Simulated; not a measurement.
The system is NiI2.

```
I Ni
1.0
     1.94600    1.12352    6.54467
    -1.94600    1.12352    6.54467
     0.00000   -2.24705    6.54467
I Ni
2 1
Direct
  0.75000 0.75000 0.75000
  0.25000 0.25000 0.25000
  0.00000 0.00000 0.00000
```

* Program: an electronic-structure code
* Task: relaxation of cell and atoms
* Functional: revPBE
* Dispersion: D3(BJ)
* Potentials or basis: built-in PAW
* Cutoff: 420 eV (not typed: the program's choice for these potentials)
* k mesh: 8 × 8 × 8
* Occupations: fermi-dirac, width 0.05 eV
* Spin: collinear spin, ferromagnetic start
* Starting moments: [0.0, 0.0, 1.0] μB

At the start: volume 28.62 Å³/atom.

Where does the relaxation end?

It ends after 6 steps and the volume is 27.67 Å³/atom (-3.3 %); space group R-3m (No. 166, to 0.05 Å); moment 1.97 μB per cell.

The path:
```
step  energy change (eV)  largest force (eV/Å)  volume (Å³)
   1              0.0000                0.7258        85.85
   2             -0.0137                0.7184        86.71
   3             -0.0868                0.0591        83.99
   4             -0.0882                0.0144        83.22
   5             -0.0884                0.0003        83.02
   6             -0.0877                0.0003        83.02
```

Final structure:
```xyz
3
Lattice="1.9428 1.1217 6.3496 -1.9428 1.1217 6.3496 0.0000 -2.2434 6.3496" Properties=species:S:1:pos:R:3 pbc="T T T"
I     0.0000    0.0000   14.2180
I     0.0000    0.0000    4.8308
Ni    0.0000    0.0000    0.0000
```

Caveat: the plane-wave basis is chosen anew once the cell has moved, so the energies of steps on either side of that aren't comparable; the PAW data sets come from PBE, with cores solved anew for the run's functional, which leaves a small shift of forces and pressure.

The revPBE+D3(BJ) cell relaxation behind this (3 atoms in its input) took 2.6 min (wall time) on 2 threads of Intel Xeon at 2.5 GHz (Skylake/Cascade Lake), with a peak memory of 0.61 GiB. The command was `dft run input.yaml --threads 2 --pin off --max-ram 5632MiB --backend cpu --events-out ev --progress --plain --runs-dir out`. The host was shared, and the program was a development build.
